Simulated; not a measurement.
## TiTeS under changes of volume

One of the cells (24.461 Å³/atom); the others are scaled copies at fixed shape and fractional positions:

```
Te Ti S
1.0
     3.60350    0.00000    0.00000
    -1.80175    3.12072    0.00000
     0.00000    0.00000    6.52559
Te Ti S
1 1 1
Direct
  0.00000 0.00000 0.74701
  0.33333 0.66667 0.03327
  0.66667 0.33333 0.21972
```

The cell comes from a database or a generator and needn't be the stable form of this composition.

| Quantity | Value |
| --- | --- |
| Program | unnamed code |
| Functional | PBE |
| Potentials or basis | built-in PAW |
| Cutoff | 420 eV (not typed: the program's choice for these potentials) |
| k mesh | 9 × 9 × 4 |
| Occupations | fermi-dirac, width 0.05 eV |
| Spin | no spin polarisation |

```csv
volume (Å³/atom),energy over the lowest point (meV/atom),pressure (GPa),largest force (eV/Å)
22.994,26.61,5.6,0.816
23.483,12.42,3.7,0.580
23.972,3.73,2.0,0.362
24.461,0.00,0.5,0.158
24.950,0.76,-0.9,0.174
25.440,5.58,-2.2,0.347
25.929,?,?,?
```

Task: What does the run at 25.929 Å³/atom give?

Result: Energy over the lowest point 14.05 meV/atom; pressure -3.3 GPa; largest force 0.509 eV/Å.

Worked out: A Birch-Murnaghan fit of order 3 (a polynomial in V^(-2/3)) to the other rows has its minimum at 24.62 Å³/atom with B0 = V·E''(V) = 72 GPa and B' = 4.1 at fixed shape and positions, which overstates the stiffness. It gives 14.06 meV/atom at 25.929 Å³/atom, against the run's 14.05, and -dE/dV = -3.3 GPa, against -3.3.

Energies are extrapolated to zero smearing.

Caveats: this functional lacks dispersion, which binds the layers, so the pressure and a relaxed spacing across them are unreliable.

Run times: 7 timed runs behind this (PBE single point; inputs of 3 atoms) took 3.6 to 6.1 s of wall time each (median 4.1 s), on one thread of Intel Xeon at 2.3 GHz. Launch command: `dft run input.yaml --threads 1 --pin off --max-ram 3584MiB --backend cpu --events-out ev --progress --plain --runs-dir out`. The hosts were shared, so the times are rough. The program was a development build.
